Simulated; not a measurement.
# AlRh: one cell under several functionals

How much do pressure and electronic structure of AlRh hang on the functional? The cell is held and solved under LDA, PBEsol, PBE.

Method: DFT, scalar-relativistic, functionals as named in each step.

**1. Starting point**

It takes space group Pm-3m (No. 221, cubic). Conventional cell: a = 2.977 Å, b = 2.977 Å, c = 2.977 Å, α = 90.00°, β = 90.00°, γ = 90.00°. Around Al (site symmetry m-3m) lie 8 Rh at 2.58 Å. Around Rh (site symmetry m-3m) lie 8 Al at 2.58 Å.

As a file:

```cif
data_structure
_symmetry_space_group_name_H-M 'Pm-3m'
_symmetry_Int_Tables_number 221
_cell_length_a 2.9773
_cell_length_b 2.9773
_cell_length_c 2.9773
_cell_angle_alpha 90.000
_cell_angle_beta 90.000
_cell_angle_gamma 90.000
_cell_volume 26.39
loop_
_atom_site_label
_atom_site_type_symbol
_atom_site_symmetry_multiplicity
_atom_site_Wyckoff_symbol
_atom_site_fract_x
_atom_site_fract_y
_atom_site_fract_z
_atom_site_occupancy
Al1 Al 1 a 0.00000 0.00000 0.00000 1
Rh1 Rh 1 b 0.50000 0.50000 0.50000 1
```

The file gives the conventional cell by its symmetry; the runs use the cell typed in the input.

Atoms are numbered in the order of the input: Al1, Rh2.

**2. LDA, LAPW**

The input, input.yaml:

```yaml
crystal:
  lattice:
    - [2.97732247, 0.0, 0.0]
    - [0.0, 2.97732247, 0.0]
    - [0.0, 0.0, 2.97732247]
  atoms:
    - { symbol: Al, position: [0.0, 0.0, 0.0] }
    - { symbol: Rh, position: [0.5, 0.5, 0.5] }
kpoints:
  mp_grid: { grid: [11, 11, 11] }
  band_path:
    path:
      - [0.0, 0.0, 0.0]
      - [0.0, 0.5, 0.0]
      - [0.5, 0.5, 0.0]
      - [0.0, 0.0, 0.0]
      - [0.5, 0.5, 0.5]
      - [0.0, 0.5, 0.0]
      - [0.5, 0.5, 0.5]
      - [0.5, 0.5, 0.0]
    npoints: 5
scf:
  occupations: { method: fermi_dirac, width: 0.03 }
hamiltonian:
  xc: lda
  pseudopotentials: { kind: all_electron, lapw: { basis_error: 0.0005 } }
output:
  forces: true
  stress: true
  eigenvalues: true
```

Started as:

```console
dft run input.yaml --threads 1 --pin off --max-ram 2048MiB --backend cpu --events-out ev --progress --plain --runs-dir out
```

What it wrote, shortened:

```text
LAPW: plane waves up to 8.364 Å⁻¹, error target 5.0e-4 eV per atom; small_component_spin mean_spin; Al in spheres of 1.167 Å, 11 of its electrons in bands, Dirac shells []; Rh in spheres of 1.412 Å, 27 of its electrons in bands, Dirac shells []
[...]
Pseudopotentials: kind: all_electron
Pseudopotential: Al, LAPW, valence charge 11, Koelling and Harmon's equation, gaussian nucleus
Pseudopotential: Rh, LAPW, valence charge 27, Koelling and Harmon's equation, gaussian nucleus
Functional definition: SPW92
[...]
Crystal: 2 atoms, lattice volume = 26.392 Å³
Basis set: ecut = 266.50760800450644 eV, 251 PW (Γ), exchange–correlation at level 2
Bands: 23, of which v1, the nominal top of the filled ones, is band 19 counted from 1 (18 counted from 0)
Symmetry: 48 space group operations
Space group: Pm-3m (ITA 221), of the structure as read, at distance tolerance 3.0e-5 Å
k-points: 56 of 1331
[...]
SCF iter   1: F=—  HF=-136648.901455 eV  |F-HF|=—  |Δ(HF+E_count)|=         —  Δρ=2.97e-2  dr2=1.39e-1  ethr=3.64e-4  ⟨swp⟩=2.7  Hψ=8650  notcnv=0
[...]
the basis was enlarged: its passes take 885.6 KiB over the memory plan, 1 of 1 planned eigensolver slots
[...]
SCF iter   7: F=-136648.372644 eV  HF=-136648.372644 eV  |F-HF|=5.85e-9  |Δ(HF+E_count)|=   1.01e-8  Δρ=5.40e-6  dr2=5.48e-9  ethr=4.39e-10  ⟨swp⟩=2.4  Hψ=3673  notcnv=0
[...]
NSCF: frozen V_eff on 36 k-points
SCF converged after 7 iterations
Free energy (F): -136648.372644 eV
[...]
E sigma→0 (E₀):  -136648.371583 eV
Entropy (-TS):   -0.002122 eV (-1.061 meV/atom)
Fermi energy:    19.229388 eV
[...]
--- Forces (eV/Å), atoms counted from 1 ---
  atom   1  Al    -0.00000000     0.00000000     0.00000000
  atom   2  Rh     0.00000000     0.00000000     0.00000000
[...]
--- Stress (GPa, compression-positive) ---
       -6.004424       0.000000       0.000000
        0.000000      -6.004424       0.000000
        0.000000       0.000000      -6.004424
  P = ⅓ Tr σ = -6.0044 GPa (-60.044 kbar)
--- Band table (eV; the first three rows and the last of 56) ---
  k-point 0: bands = ["-277.9191", "-277.9191", "-277.8838", "-277.8838", "-277.8838", "-83.3341", "-59.5244", "-45.5333", "-45.5333", "-45.5333", "-27.4541", "-27.4541", "-27.4541", "8.2890", "14.1550", "14.1550", "17.4413", "17.4413", "17.4413", "24.1198", "24.1198", "24.1198", "28.7846"]
[...]
```

It took 15 s on 1 thread, shared host.

This run gives: pressure -6.00 GPa; no gap.

**3. LDA, PAW**

input.yaml, as its differences from that of step 2:

```diff
@@ -25,3 +25,3 @@
   xc: lda
-  pseudopotentials: { kind: all_electron, lapw: { basis_error: 0.0005 } }
+  pseudopotentials: { kind: paw }
 output:
@@ -30 +30,2 @@
   eigenvalues: true
+  efg: { contact_densities: true }
```

Started as:

```console
dft run input.yaml --threads 1 --pin off --max-ram 2048MiB --backend cpu --events-out ev --progress --plain --runs-dir out
```

What it wrote, shortened:

```text
Rh: output.efg is read without spin–orbit coupling, which moves field gradients at and beside such atoms by some per cent and up to a factor of two; PAW files take it under magnetization.noncollinear and magnetization.spin_orbit
[...]
Pseudopotentials: kind: paw
Pseudopotential: Al, paw, valence charge 3, recommended cutoff 420 eV (normal)
Pseudopotential: Rh, paw, valence charge 17, recommended cutoff 420 eV (normal)
[... 1 set-up line as earlier in the session ...]
[...]
Crystal: 2 atoms, lattice volume = 26.392 Å³
Basis set: ecut = 420 eV, 485 PW (Γ)
Bands: 14, of which v1, the nominal top of the filled ones, is band 10 counted from 1 (9 counted from 0)
[... 2 set-up lines as earlier in the session ...]
k-points: 56 of 1331
[...]
--- Forces (eV/Å), atoms counted from 1 ---
  atom   1  Al    -0.00000000     0.00000000     0.00000000
  atom   2  Rh     0.00000000     0.00000000     0.00000000
[...]
--- Stress (GPa, compression-positive) ---
       -6.028181       0.000000       0.000000
       -0.000000      -6.028181       0.000000
       -0.000000       0.000000      -6.028181
  P = ⅓ Tr σ = -6.0282 GPa (-60.282 kbar)
--- PAW observables at the nuclei: V_zz in 10²¹ V/m², potentials from the cell's mean, atoms counted from 1 ---
  atom   1  Al V_zz =    +0.000000   η = 0.0000   by run symmetry: forbidden
            electrostatic potential = -1239.385680 V   contact ρ = 9983.083928 e/Å³
  atom   2  Rh V_zz =    -0.000000   η = 0.0000   by run symmetry: forbidden
            electrostatic potential = -7024.555912 V   contact ρ = 786598.019069 e/Å³
--- Band table (eV; the first three rows and the last of 56) ---
  k-point 0: bands = ["-61.8579", "-29.7916", "-29.7916", "-29.7916", "5.9730", "11.8376", "11.8376", "15.1208", "15.1208", "15.1208", "21.8125", "21.8125", "21.8125", "26.4082"]
[...]
```

Run time: 3.8 s. Hardware: 1 thread, shared host.

In short: pressure -6.03 GPa; no gap.

**4. PBEsol, LAPW**

input.yaml, as its differences from that of step 3:

```diff
@@ -24,4 +24,4 @@
 hamiltonian:
-  xc: lda
-  pseudopotentials: { kind: paw }
+  xc: pbesol
+  pseudopotentials: { kind: all_electron, lapw: { basis_error: 0.0005 } }
 output:
@@ -30,2 +30 @@
   eigenvalues: true
-  efg: { contact_densities: true }
```

Started as:

```console
dft run input.yaml --threads 1 --pin off --max-ram 2048MiB --backend cpu --events-out ev --progress --plain --runs-dir out
```

What it wrote, shortened:

```text
LAPW: plane waves up to 8.360 Å⁻¹, error target 5.0e-4 eV per atom; small_component_spin mean_spin; Al in spheres of 1.166 Å, 11 of its electrons in bands, Dirac shells []; Rh in spheres of 1.413 Å, 27 of its electrons in bands, Dirac shells []
[...]
[... 3 set-up lines as earlier in the session ...]
Functional definition: PBEsol
[...]
Crystal: 2 atoms, lattice volume = 26.392 Å³
Basis set: ecut = 266.3072920274965 eV, 251 PW (Γ), exchange–correlation at level 2
Bands: 23, of which v1, the nominal top of the filled ones, is band 19 counted from 1 (18 counted from 0)
[... 2 set-up lines as earlier in the session ...]
k-points: 56 of 1331
[...]
the basis was enlarged: its passes take 951.9 KiB over the memory plan, 1 of 1 planned eigensolver slots
[...]
SCF iter   7: F=-136719.922823 eV  HF=-136719.922823 eV  |F-HF|=5.76e-9  |Δ(HF+E_count)|=   6.31e-8  Δρ=5.19e-6  dr2=6.80e-9  ethr=3.39e-10  ⟨swp⟩=2.8  Hψ=3721  notcnv=0
[...]
NSCF: frozen V_eff on 36 k-points
SCF converged after 7 iterations
Free energy (F): -136719.922823 eV
[...]
E sigma→0 (E₀):  -136719.921746 eV
Entropy (-TS):   -0.002154 eV (-1.077 meV/atom)
Fermi energy:    19.394174 eV
[...]
--- Forces (eV/Å), atoms counted from 1 ---
  atom   1  Al    -0.00000000     0.00000000     0.00000000
  atom   2  Rh     0.00000000     0.00000000     0.00000000
[...]
--- Stress (GPa, compression-positive) ---
       -1.024939       0.000000       0.000000
        0.000000      -1.024939       0.000000
        0.000000       0.000000      -1.024939
  P = ⅓ Tr σ = -1.0249 GPa (-10.249 kbar)
--- Band table (eV; the first three rows and the last of 56) ---
[... band rows left out ...]
[...]
```

It took 16 s on 1 thread, shared host.

This run gives: pressure -1.02 GPa; no gap.

**5. PBEsol, PAW**

input.yaml, as its differences from that of step 4:

```diff
@@ -25,3 +25,3 @@
   xc: pbesol
-  pseudopotentials: { kind: all_electron, lapw: { basis_error: 0.0005 } }
+  pseudopotentials: { kind: paw }
 output:
@@ -30 +30,6 @@
   eigenvalues: true
+  efg: { contact_densities: true }
+  write_density: true
+  write_potential: true
+  elf: true
+  volumetric_format: npy
```

Started as:

```console
dft run input.yaml --threads 1 --pin off --max-ram 2048MiB --backend cpu --events-out ev --progress --plain --runs-dir out
```

What it wrote, shortened:

```text
Rh: output.efg is read without spin–orbit coupling, which moves field gradients at and beside such atoms by some per cent and up to a factor of two; PAW files take it under magnetization.noncollinear and magnetization.spin_orbit
[...]
[... 4 set-up lines as earlier in the session ...]
[...]
Crystal: 2 atoms, lattice volume = 26.392 Å³
Basis set: ecut = 420 eV, 485 PW (Γ), exchange–correlation on 40×40×40 points (8 copies of the dense FFT grid, shifted against one another)
Bands: 14, of which v1, the nominal top of the filled ones, is band 10 counted from 1 (9 counted from 0)
[... 2 set-up lines as earlier in the session ...]
k-points: 56 of 1331
[...]
--- Forces (eV/Å), atoms counted from 1 ---
  atom   1  Al    -0.00000000    -0.00000000    -0.00000000
  atom   2  Rh     0.00000000    -0.00000000     0.00000000
[...]
--- Stress (GPa, compression-positive) ---
       -1.037587      -0.000000       0.000000
       -0.000000      -1.037587       0.000000
       -0.000000       0.000000      -1.037587
  P = ⅓ Tr σ = -1.0376 GPa (-10.376 kbar)
--- PAW observables at the nuclei: V_zz in 10²¹ V/m², potentials from the cell's mean, atoms counted from 1 ---
  atom   1  Al V_zz =    -0.000000   η = 0.0000   by run symmetry: forbidden
            electrostatic potential = -1239.168847 V   contact ρ = 10041.442112 e/Å³
  atom   2  Rh V_zz =    +0.000000   η = 0.0000   by run symmetry: forbidden
            electrostatic potential = -7024.356187 V   contact ρ = 788663.464915 e/Å³
--- Band table (eV; the first three rows and the last of 56) ---
  k-point 0: bands = ["-61.7734", "-29.6664", "-29.6664", "-29.6664", "6.1293", "12.0020", "12.0020", "15.2909", "15.2909", "15.2909", "22.0231", "22.0231", "22.0231", "26.5360"]
[...]
```

Run time: 4.5 s. Hardware: 1 thread, shared host.

In short: pressure -1.04 GPa; no gap.

**6. PBE, LAPW**

input.yaml, as its differences from that of step 5:

```diff
@@ -24,4 +24,4 @@
 hamiltonian:
-  xc: pbesol
-  pseudopotentials: { kind: paw }
+  xc: pbe
+  pseudopotentials: { kind: all_electron, lapw: { basis_error: 0.0005 } }
 output:
@@ -30,6 +30 @@
   eigenvalues: true
-  efg: { contact_densities: true }
-  write_density: true
-  write_potential: true
-  elf: true
-  volumetric_format: npy
```

Started as:

```console
dft run input.yaml --threads 1 --pin off --max-ram 2048MiB --backend cpu --events-out ev --progress --plain --runs-dir out
```

What it wrote, shortened:

```text
LAPW: plane waves up to 8.359 Å⁻¹, error target 5.0e-4 eV per atom; small_component_spin mean_spin; Al in spheres of 1.165 Å, 11 of its electrons in bands, Dirac shells []; Rh in spheres of 1.413 Å, 27 of its electrons in bands, Dirac shells []
[...]
[... 3 set-up lines as earlier in the session ...]
Functional definition: PBE
[...]
Crystal: 2 atoms, lattice volume = 26.392 Å³
Basis set: ecut = 266.2266679546909 eV, 251 PW (Γ), exchange–correlation at level 2
Bands: 23, of which v1, the nominal top of the filled ones, is band 19 counted from 1 (18 counted from 0)
[... 2 set-up lines as earlier in the session ...]
k-points: 56 of 1331
[...]
the basis was enlarged: its passes take 1022.5 KiB over the memory plan, 1 of 1 planned eigensolver slots
[...]
SCF iter   7: F=-136796.961181 eV  HF=-136796.961181 eV  |F-HF|=2.62e-9  |Δ(HF+E_count)|=   1.68e-7  Δρ=5.53e-6  dr2=5.81e-9  ethr=3.38e-10  ⟨swp⟩=2.8  Hψ=3758  notcnv=0
[...]
NSCF: frozen V_eff on 36 k-points
SCF converged after 7 iterations
Free energy (F): -136796.961181 eV
[...]
E sigma→0 (E₀):  -136796.960119 eV
Entropy (-TS):   -0.002126 eV (-1.063 meV/atom)
Fermi energy:    19.522367 eV
[...]
--- Forces (eV/Å), atoms counted from 1 ---
  atom   1  Al    -0.00000000     0.00000000     0.00000000
  atom   2  Rh     0.00000000    -0.00000000     0.00000000
[...]
--- Stress (GPa, compression-positive) ---
        5.034791       0.000000       0.000000
        0.000000       5.034791       0.000000
        0.000000       0.000000       5.034791
  P = ⅓ Tr σ = 5.0348 GPa (50.348 kbar)
--- Band table (eV; the first three rows and the last of 56) ---
[... band rows left out ...]
[...]
```

Run time: 16 s. Hardware: 1 thread, shared host.

This run gives: pressure 5.03 GPa; no gap.

**7. PBE, PAW**

input.yaml, as its differences from that of step 6:

```diff
@@ -25,3 +25,3 @@
   xc: pbe
-  pseudopotentials: { kind: all_electron, lapw: { basis_error: 0.0005 } }
+  pseudopotentials: { kind: paw }
 output:
@@ -30 +30,2 @@
   eigenvalues: true
+  efg: { contact_densities: true }
```

Started as:

```console
dft run input.yaml --threads 1 --pin off --max-ram 2048MiB --backend cpu --events-out ev --progress --plain --runs-dir out
```

What it wrote, shortened:

```text
Rh: output.efg is read without spin–orbit coupling, which moves field gradients at and beside such atoms by some per cent and up to a factor of two; PAW files take it under magnetization.noncollinear and magnetization.spin_orbit
[...]
[... 4 set-up lines as earlier in the session ...]
[...]
Crystal: 2 atoms, lattice volume = 26.392 Å³
Basis set: ecut = 420 eV, 485 PW (Γ), exchange–correlation on 40×40×40 points (8 copies of the dense FFT grid, shifted against one another)
Bands: 14, of which v1, the nominal top of the filled ones, is band 10 counted from 1 (9 counted from 0)
[... 2 set-up lines as earlier in the session ...]
k-points: 56 of 1331
[...]
--- Forces (eV/Å), atoms counted from 1 ---
  atom   1  Al    -0.00000000    -0.00000000    -0.00000000
  atom   2  Rh     0.00000000    -0.00000000     0.00000000
[...]
--- Stress (GPa, compression-positive) ---
        5.029219       0.000000       0.000000
       -0.000000       5.029219       0.000000
        0.000000       0.000000       5.029219
  P = ⅓ Tr σ = 5.0292 GPa (50.292 kbar)
--- PAW observables at the nuclei: V_zz in 10²¹ V/m², potentials from the cell's mean, atoms counted from 1 ---
  atom   1  Al V_zz =    -0.000000   η = 0.0000   by run symmetry: forbidden
            electrostatic potential = -1239.212481 V   contact ρ = 10083.037743 e/Å³
  atom   2  Rh V_zz =    +0.000000   η = 0.0000   by run symmetry: forbidden
            electrostatic potential = -7024.518548 V   contact ρ = 789871.191708 e/Å³
--- Band table (eV; the first three rows and the last of 56) ---
  k-point 0: bands = ["-61.7223", "-29.5920", "-29.5920", "-29.5920", "6.2729", "12.1536", "12.1536", "15.4092", "15.4092", "15.4092", "22.1734", "22.1734", "22.1734", "26.6408"]
[...]
```

It took 4.4 s on 1 thread, shared host.

Read from it: pressure 5.03 GPa; no gap.

**8. Functionals side by side**

| run | pressure (GPa) | SCF cycles, all passes | time |
| --- | --- | --- | --- |
| LDA, LAPW | -6.00 | 7 | 15 s |
| LDA, PAW | -6.03 | 6 | 3.8 s |
| PBEsol, LAPW | -1.02 | 7 | 16 s |
| PBEsol, PAW | -1.04 | 6 | 4.5 s |
| PBE, LAPW | 5.03 | 7 | 16 s |
| PBE, PAW | 5.03 | 6 | 4.4 s |

**9. Outcome**

| quantity | value |
| --- | --- |
| pressure, LDA (LAPW) | -6.00 GPa |
| pressure, PBEsol (LAPW) | -1.02 GPa |
| pressure, PBE (LAPW) | 5.03 GPa |

In words: At the same cell the pressure rises in the order LDA (-6.0 GPa) < PBEsol (-1.0 GPa) < PBE (5.0 GPa) (LAPW): the lower it is, the smaller the cell that the functional wants. Over the pairs set side by side here (LDA, PBEsol, PBE), PAW stays within 0.02 GPa of LAPW.
